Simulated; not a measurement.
Relax this structure to zero stress and force, keeping its symmetry:

Space group Cmcm (No. 63). a = 5.050 Å, b = 12.324 Å, c = 4.862 Å, α = 90.00°, β = 90.00°, γ = 90.00°
```
atom site symmetry x y z
  Sr    4c m2m  0.0000  0.1321  0.2500
  Pb    4c m2m  0.0000  0.4172  0.2500
```

The calculation used an electronic-structure code, DFT PBE, scalar-relativistic, plane waves, PAW.

Cutoff 420 eV; k points 10×10×10 on the computed 4-atom cell (Γ-centred); Gaussian smearing, width 0.10 eV; no spin polarisation.

Question: What does it relax to?

Answer: The volume drops by 0.44 Å³/atom to 37.39 Å³/atom, and the energy falls by 6.0 meV/atom. Final structure:
```cif
data_structure
_symmetry_space_group_name_H-M 'Cmcm'
_symmetry_Int_Tables_number 63
_cell_length_a 5.1273
_cell_length_b 12.4172
_cell_length_c 4.6981
_cell_angle_alpha 90.000
_cell_angle_beta 90.000
_cell_angle_gamma 90.000
_cell_volume 299.11
loop_
_atom_site_label
_atom_site_type_symbol
_atom_site_symmetry_multiplicity
_atom_site_Wyckoff_symbol
_atom_site_fract_x
_atom_site_fract_y
_atom_site_fract_z
_atom_site_occupancy
Sr1 Sr 4 c 0.00000 0.13347 0.25000 1
Pb1 Pb 4 c 0.00000 0.41516 0.25000 1
```

Course of the relaxation (steps run on the plane waves of an earlier cell, and the basis is chosen afresh near the end, so energy and pressure can step there; trial steps that raised the energy were taken back; energies are free energies):

```json
{"step": "1", "E − E_final (meV/atom)": "6.0", "largest force component (eV/Å)": "0.091", "P (GPa)": "-0.18", "V (Å³/atom)": "37.83"}
{"step": "2", "E − E_final (meV/atom)": "1.3", "largest force component (eV/Å)": "0.027", "P (GPa)": "-0.07", "V (Å³/atom)": "37.50"}
{"step": "3", "E − E_final (meV/atom)": "0.5", "largest force component (eV/Å)": "0.013", "P (GPa)": "0.14", "V (Å³/atom)": "37.22"}
{"step": "4", "E − E_final (meV/atom)": "0.0", "largest force component (eV/Å)": "0.011", "P (GPa)": "-0.02", "V (Å³/atom)": "37.40"}
{"step": "5", "E − E_final (meV/atom)": "0.0", "largest force component (eV/Å)": "0.006", "P (GPa)": "0.00", "V (Å³/atom)": "37.40"}
{"step": "6", "E − E_final (meV/atom)": "0.0", "largest force component (eV/Å)": "0.001", "P (GPa)": "0.00", "V (Å³/atom)": "37.39"}
{"step": "7", "E − E_final (meV/atom)": "0.0", "largest force component (eV/Å)": "0.001", "P (GPa)": "0.00", "V (Å³/atom)": "37.39"}
```

Spin–orbit coupling is left out, which can shift energies with elements as heavy as these.

A run of the PBE cell relaxation behind this (4 atoms in its input) took 13 min on one thread of Intel Xeon at 2.5 GHz (Skylake/Cascade Lake), with a peak memory of 0.87 GiB. Command: `dft run input.yaml --threads 1 --pin off --max-ram 2560MiB --backend cpu --events-out ev --progress --plain --runs-dir out`. The host was shared, and the program was a development build.
